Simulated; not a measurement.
E(M) for ThCo (Cmcm)

The source of the geometry is a structure as deposited in COD; atoms and cell stay fixed.

Common settings: PBE, 8×8×7 k mesh, Fermi–Dirac smearing of 0.05 eV. PAW means the program on its default frozen-core files; LAPW is all-electron LAPW. Site moments are integrated in spheres about the atoms, whose radii differ between the methods.

The first input and its command:

```yaml
crystal:
  lattice:
    - [1.87, -5.44, 0.0]
    - [1.87, 5.44, 0.0]
    - [0.0, 0.0, 4.16]
  atoms:
    - { symbol: Th, position: [0.864, 0.136, 0.25] }
    - { symbol: Th, position: [0.136, 0.864, 0.75] }
    - { symbol: Co, position: [0.584, 0.416, 0.25], spin: 2.0 }
    - { symbol: Co, position: [0.416, 0.584, 0.75], spin: 2.0 }
magnetization:
  spin_polarized: true
kpoints:
  mp_grid: { grid: [8, 8, 7] }
scf:
  occupations: { method: fermi_dirac, width: 0.05 }
  lower_state_search: "off"
hamiltonian:
  xc: pbe
  pseudopotentials: { kind: paw }
output:
  forces: true
  stress: true
  eigenvalues: true
  populations: true
  dos: { projected: true, de: 0.1, e_range: [-8, 5] }
  write_density: true
  write_potential: true
  elf: true
  volumetric_format: npy
```

Command: `dft run input.yaml --threads 2 --pin off --max-ram 6144MiB --backend cpu --events-out ev --progress --plain --runs-dir out`

The input for «total moment held at 0.7 μB» by PAW differs from it in these lines, output keys apart:

```diff
-    - { symbol: Co, position: [0.584, 0.416, 0.25], spin: 2.0 }
-    - { symbol: Co, position: [0.416, 0.584, 0.75], spin: 2.0 }
+    - { symbol: Co, position: [0.584, 0.416, 0.25], spin: 0.35 }
+    - { symbol: Co, position: [0.416, 0.584, 0.75], spin: 0.35 }
+  initial_magnetization: 0.7
+  spin_locking: { lock_magnetization: hard }
```

The input for «total moment held at 0.4 μB» by LAPW differs from it in these lines, output keys apart:

```diff
-    - { symbol: Co, position: [0.584, 0.416, 0.25], spin: 2.0 }
-    - { symbol: Co, position: [0.416, 0.584, 0.75], spin: 2.0 }
+    - { symbol: Co, position: [0.584, 0.416, 0.25], spin: 0.2 }
+    - { symbol: Co, position: [0.416, 0.584, 0.75], spin: 0.2 }
+  initial_magnetization: 0.4
+  spin_locking: { lock_magnetization: hard }
-  pseudopotentials: { kind: paw }
+  pseudopotentials: { kind: all_electron, lapw: { basis_error: 0.001 } }
```

Each run fixes M = N↑ − N↓ with two Fermi levels; the holding field B = (E_F↑ − E_F↓)/2μB is the slope of the free energy against M over μB. Energies count from each method's free run. The held moment starts spread evenly over Co3, Co4.

Problem. Does the cell keep a net moment when the moments are free, and how does its energy change with a held moment?

Solution. The free run has no net moment (M = 0.00 μB). 
```json
{"M (μB/cell)": "0.00", "ΔF PAW (meV/cell)": "0.0", "ΔF LAPW (meV/cell)": "0.0", "B, PAW (T)": "–", "largest site moment, PAW (μB)": "0.00", "pressure, PAW (GPa)": "-2.2"}
{"M (μB/cell)": "0.20", "ΔF PAW (meV/cell)": "+3.9", "ΔF LAPW (meV/cell)": "–", "B, PAW (T)": "+689", "largest site moment, PAW (μB)": "0.06", "pressure, PAW (GPa)": "-2.2"}
{"M (μB/cell)": "0.40", "ΔF PAW (meV/cell)": "+16.2", "ΔF LAPW (meV/cell)": "+16.2", "B, PAW (T)": "+1425", "largest site moment, PAW (μB)": "0.12", "pressure, PAW (GPa)": "-2.1"}
{"M (μB/cell)": "0.70", "ΔF PAW (meV/cell)": "+50.1", "ΔF LAPW (meV/cell)": "–", "B, PAW (T)": "+2462", "largest site moment, PAW (μB)": "0.20", "pressure, PAW (GPa)": "-1.9"}
{"M (μB/cell)": "1.00", "ΔF PAW (meV/cell)": "+101.5", "ΔF LAPW (meV/cell)": "+101.5", "B, PAW (T)": "+3455", "largest site moment, PAW (μB)": "0.29", "pressure, PAW (GPa)": "-1.8"}
{"M (μB/cell)": "1.50", "ΔF PAW (meV/cell)": "+225.3", "ΔF LAPW (meV/cell)": "–", "B, PAW (T)": "+5108", "largest site moment, PAW (μB)": "0.45", "pressure, PAW (GPa)": "-1.4"}
{"M (μB/cell)": "2.00", "ΔF PAW (meV/cell)": "+396.0", "ΔF LAPW (meV/cell)": "–", "B, PAW (T)": "+6659", "largest site moment, PAW (μB)": "0.62", "pressure, PAW (GPa)": "-1.1"}
{"M (μB/cell)": "2.80", "ΔF PAW (meV/cell)": "+747.2", "ΔF LAPW (meV/cell)": "–", "B, PAW (T)": "+8430", "largest site moment, PAW (μB)": "0.89", "pressure, PAW (GPa)": "-0.1"}
```

Problem. The unpolarised density of states at the Fermi level, averaged over the smearing, is 3.88 states/eV per cell. What Stoner enhancement follows from the smallest held moment?

Solution. S = M/(μB·B·N) = 0.20/(0.0399 eV × 3.88/eV) ≈ 1.3, so I·N/2 ≈ 0.23; the Stoner criterion for ferromagnetism asks for 1. On this mesh S is a rough figure.

Problem. Check μB·B = dF/dM between M = 0.20 and 0.40 μB with the PAW numbers.

Solution. ΔF/ΔM = +12.2 meV / 0.20 = +61.2 meV per μB, which is +1057 T with μB = 0.05788 meV/T. The mean of the two holding fields is +1057 T. The slope equals the mean of B over the step, so the two agree where B(M) is nearly straight between its ends, and here they lie within a tenth of each other.

Separate runs put a uniform field on the spins (g = 2):

```tsv
field (T)	M PAW (μB/cell)	M LAPW (μB/cell)
200	0.059	–
1000	0.285	0.285
3000	0.861	–
```

The runs typed with the search for lower states off end where their start leads. Spin–orbit coupling is left out although heavy atoms are present. The magnetic state is the one that this cell and start allow. It needn't be the compound's measured order, which may need a larger cell or be absent.

Run times: 18 timed runs behind this (inputs of 4 atoms) took 12 s to 4.9 min of wall time each (median 34 s), on 2 threads of Arm Neoverse V1. The hosts were shared, and the program was a development build.
